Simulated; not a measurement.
SnAu₅: a faulty run and its cure

Someone meant to compute SnAu₅ with PBEsol, plane waves and PAW and wrote this input. Its settings were carried over from an input for a code that works in rydberg.

```yaml
crystal:
  lattice:
    - [2.5459997064, 1.4699336158, 4.77767]
    - [-2.5459997064, 1.4699336158, 4.77767]
    - [0.0, -2.9398672317, 4.77767]
  atoms:
    - { symbol: Sn, position: [0.0, 0.0, 0.0] }
    - { symbol: Au, position: [0.6693, 0.6693, 0.6693] }
    - { symbol: Au, position: [0.3307, 0.3307, 0.3307] }
    - { symbol: Au, position: [0.5, 0.17365, 0.82635] }
    - { symbol: Au, position: [0.82635, 0.5, 0.17365] }
    - { symbol: Au, position: [0.17365, 0.82635, 0.5] }
basis:
  ecutwfc: 25
kpoints:
  mp_grid: { grid: [12, 12, 12] }
hamiltonian:
  xc: pbesol
scf:
  occupations: { method: gaussian, width: 0.1 }
  max_iter: 87
output:
  forces: true
  stress: true
  eigenvalues: true
```

Command:

```bash
dft run input.yaml --threads 1 --pin off --max-ram 2560MiB --backend cpu --events-out ev --progress --plain --runs-dir out
```

The program printed:

```text
Error: inconsistent input (basis.ecutwfc, kpoints): the smallest per-k basis holds n_pw = 26 plane waves (k-point 17, counted from 0 among those solved) but the deck needs at least 56 band(s) per channel, and no run solves more bands than the smallest per-k basis has plane waves; raise basis.ecutwfc until the smallest per-k basis, which caps the automatic band count, holds at least 56 plane waves
```

**Question.** Name the fault and the cure.

**Answer.** The fault is a cutoff meant in rydberg typed as eV. A bare number is read in eV; 1 Ry is 13.606 eV. The cure is a cutoff in eV, here the recommended one.

The change to the input (which also takes the iteration limit of the reference run):

```diff
 basis:
-  ecutwfc: 25
+  ecutwfc: 420
 scf:
-  max_iter: 87
```

With the mended input the run converges and gives a largest force of 0.079 eV/Å, no gap.

The mended run took 3.7 min on 1 thread of AMD EPYC 7R43 64-Core Processor (Zen 3), with other jobs on the host, peak memory 1.1 GiB.